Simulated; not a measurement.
Runs of the program on Al2Os. The structure is tetragonal, space group I4/mmm (No. 139). The conventional cell has a = 3.155 Å, b = 3.155 Å, c = 8.303 Å, α = 90.00°, β = 90.00°, γ = 90.00°. Os (site symmetry 4/mmm) is surrounded by 10 Al at 2.60 to 2.81 Å. Around Al (site symmetry 4mm) lie 5 Os at 2.60 to 2.81 Å and 5 Al at 2.67 to 2.68 Å. The cell comes from a database or a generator and needn't be the stable form of this composition.

```csv
level,gap on the mesh (eV),pressure (GPa),relaxed volume (Å³/atom)
BLYP,0.33,0.0,14.52
RPBE,0.36,0.0,(a)
revPBE,0.36,0.0,14.25
PBE,0.36,0.0,(b)
```

Alike in all rows: task relaxation of cell and atoms; potentials or basis built-in PAW; no spin polarisation; cell relaxed; k mesh 12 × 12 × 12; cutoff (eV) 420; smearing fermi-dirac 0.05 eV.

Task: Estimate the missing entries.

Result: (a) 14.31; (b) 14.09.

Caveats: the plane-wave basis is chosen anew once the cell has moved, so the energies of steps on either side of that aren't comparable; spin-orbit coupling is left out, which moves the levels of the heavy elements; the PAW data sets come from PBE, with cores solved anew for the run's functional, which leaves a small shift of forces and pressure (some runs).

A k mesh can miss the band edges, and the runs leave out spin-orbit coupling on Os.

Wall times with 3 atoms in the input: revPBE cell relaxation, 23 s; RPBE cell relaxation, 23 s; PBE cell relaxation, 23 s; BLYP cell relaxation, 35 s. They ran on 2 threads of Arm Neoverse N1. The times give a sense of scale, and aren't a controlled comparison. The hosts were shared, and the program was a development build.
